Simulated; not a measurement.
What does this script print? It uses the Python package of the program (0.2.0).

`drho.py`
```python
"""Density difference of RbHS against its sublattices."""

import argparse

import dft as az
import numpy as np

parser = argparse.ArgumentParser(description="Density difference of RbHS against its sublattices.")
parser.add_argument("--xc", default="pbesol", help="exchange-correlation functional")
parser.add_argument("--filling", required=True, help="how the bands are filled")
parser.add_argument("--width-ev", type=float, required=True, help="smearing width (eV)")
parser.add_argument("--ecut", type=float, default=460.0, help="plane-wave cutoff (eV)")
parser.add_argument("--kgrid", type=int, nargs=3, default=[4, 4, 6], help="k-point sampling")
args = parser.parse_args()

vectors0 = np.array([
    [3.721901, -2.999553, 0.0],
    [3.721901, 2.999553, 0.0],
    [-1.34953, 0.0, 3.06998],
])
sites = [
    ("Rb", [0.381225, 0.618775, 0.0]),
    ("H", [0.85698, 0.14302, 0.0]),
    ("S", [0.893795, 0.106205, 0.5]),
]


def on_lattice(cell):
    crystal = az.Crystal(lattice=az.Lattice.of(cell))
    for symbol, position in sites:
        crystal = crystal.atom(symbol, position)
    return crystal

# same cell, cutoff and mesh for the crystal and its parts
def solve(crystal):
    return (
        crystal.calculation()
        .functional(args.xc)
        .occupations(args.filling, width=args.width_ev)
        .basis(args.ecut, grid_basis="typed")
        .kpoints(*args.kgrid)
        .density()
        .run(threads=1)
    )


whole = solve(on_lattice(vectors0))
difference = whole.density().channels[0].density_e_per_ang3.copy()
binding = whole.report["free_energy_ev"]
for element in ["Rb", "H", "S"]:
    part = az.Crystal(lattice=az.Lattice.of(vectors0))
    for symbol, position in sites:
        if symbol == element:
            part = part.atom(symbol, position)
    alone = solve(part)
    difference -= alone.density().channels[0].density_e_per_ang3
    binding -= alone.report["free_energy_ev"]
    print(f"{element} sublattice: {alone.report['n_electrons']:g} electrons, {alone.report['n_iterations']} iterations")

voxel = abs(np.linalg.det(vectors0)) / difference.size
print(f"energy of the crystal less its unpolarised sublattices: {binding / len(sites):.4f} eV/atom")
print(f"net charge of the difference {difference.sum() * voxel:.5f} e, charge rearranged {0.5 * np.abs(difference).sum() * voxel:.3f} e")
print(f"extremes {difference.min():.4f} and {difference.max():.4f} e/A^3")
for (symbol, position) in sites:
    index = tuple(int(round(p * n)) % n for p, n in zip(position, difference.shape))
    print(f"  change of the pseudo-density at the grid point nearest {symbol}: {difference[index]:+.4f} e/A^3")
```

```console
$ python drho.py --filling cold --width-ev 0.15
Rb sublattice: 9 electrons, 7 iterations
H sublattice: 1 electrons, 5 iterations
S sublattice: 6 electrons, 8 iterations
energy of the crystal less its unpolarised sublattices: -2.7977 eV/atom
net charge of the difference 0.00000 e, charge rearranged 0.432 e
extremes -0.0889 and 0.1584 e/A^3
  change of the pseudo-density at the grid point nearest Rb: -0.0255 e/A^3
  change of the pseudo-density at the grid point nearest H: +0.0802 e/A^3
  change of the pseudo-density at the grid point nearest S: -0.0683 e/A^3
```

What to keep in mind:
- Grid values close to the nuclei reflect the PAW or pseudopotential construction, not the all-electron fields.
- The structure comes from a database of computed cells and needn't be a stable or known phase.
- Charge moved counts every rearrangement, bonding and polarisation too, and is no transfer between atoms; the bare sublattices are artificial references. Values near the nuclei depend on the potentials.
- Hardware and time: 5.4 s on 1 thread of Arm Neoverse V2 (shared host), peak memory 0.39 GiB.
